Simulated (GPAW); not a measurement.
The system is Ag.

```
Ag
1.0
    -1.65565    1.65565    1.65565
     1.65565   -1.65565    1.65565
     1.65565    1.65565   -1.65565
Ag
1
Direct
  0.00000 0.00000 0.00000
```

This isn't the form of Ag at room conditions, which is fcc.

```yaml
Program: GPAW 26.7.0
Task: relaxation of cell and atoms
Functional: PBEsol
Dispersion: D3
Potentials_or_basis: PAW data sets generated in the run's folder for this functional
Cutoff: 600 eV
Basis: pw
k_mesh: 11 × 11 × 11
Occupations: fermi-dirac, width 0.05 eV
Spin: no spin polarisation
```

At the start: pressure -9.5 GPa; volume 18.15 Å³/atom.

Problem. How do energy, volume and symmetry change on relaxing?

Solution. Over 4 steps the energy falls by 61.8 meV/atom and the volume is 16.32 Å³/atom (-10.1 %); space group Im-3m (No. 229, to 0.05 Å).

The path:
| step | energy change (eV) | largest force (eV/Å) | pressure (GPa) | volume (Å³) |
| --- | --- | --- | --- | --- |
| 1 | 0.0000 | 0.0000 | -9.52 | 18.15 |
| 2 | -0.0407 | 0.0000 | -6.20 | 17.33 |
| 3 | -0.0605 | 0.0000 | 1.76 | 16.07 |
| 4 | -0.0618 | 0.0000 | -0.20 | 16.32 |

Final structure:
```
CELL_PARAMETERS angstrom
-1.59800 1.59800 1.59800
1.59800 -1.59800 1.59800
1.59800 1.59800 -1.59800
ATOMIC_POSITIONS crystal
Ag 0.00000 0.00000 0.00000
```

Caveat: the real-space grid changes only in steps as the cell moves; pairwise dispersion overbinds metals, which lowers pressure and volume.

Run time: the PBEsol+D3 cell relaxation behind this took 34 s on one thread of Arm Neoverse V2. The host was shared, so the time is rough.
